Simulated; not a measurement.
## Could H6PbCI3N exist in this structure?

Plane-wave DFT with scalar-relativistic PAW potentials. The crystal relaxes under PBEsol to Pm with a = 6.313 Å, b = 6.229 Å, c = 6.394 Å, β = 91.2°, 20.95 Å³/atom. No spin polarisation.

```yaml
crystal:
  lattice:
    - [6.31229, 0.00000, 0.08739]
    - [0.00000, 6.22891, 0.00000]
    - [0.04153, 0.00000, 6.39394]
  atoms:
    - { symbol: H, position: [0.83191, 0.85523, 0.02397] }
    - { symbol: H, position: [0.92576, 0.00000, 0.79669] }
    - { symbol: H, position: [0.21742, 0.13566, 0.00351] }
    - { symbol: H, position: [0.13415, 0.00000, 0.21467] }
    - { symbol: H, position: [0.21742, 0.86434, 0.00351] }
    - { symbol: H, position: [0.83191, 0.14477, 0.02397] }
    - { symbol: Pb, position: [0.47457, 0.50000, 0.48186] }
    - { symbol: C, position: [0.91498, 0.00000, 0.96834] }
    - { symbol: I, position: [0.42943, 0.50000, 0.97824] }
    - { symbol: I, position: [0.95630, 0.50000, 0.41883] }
    - { symbol: I, position: [0.41227, 0.00000, 0.53036] }
    - { symbol: N, position: [0.13189, 0.00000, 0.05175] }
```

Problem. Test it against the elements, against displacements at the zone centre and against strain.

Solution.
- Energy over the elements: -0.419 eV/atom (PBEsol, standard states in the same functional, gases uncorrected)
- Optical modes at Γ: all 33 real, 20 to 3187 cm⁻¹ (PBEsol, without the LO-TO term)
- Least eigenvalue of the elastic tensor: 2 GPa (PBEsol)

It passes all three tests. So it is a local minimum against everything tried and bound against the elements. Modes at other wave vectors, other structures and decomposition into other compounds weren't tested here.

Spin–orbit coupling is left out, which can shift energies with elements as heavy as these.

Cost: 3 runs of about 3 core-hours in all, on Arm Neoverse V1 (shared hosts).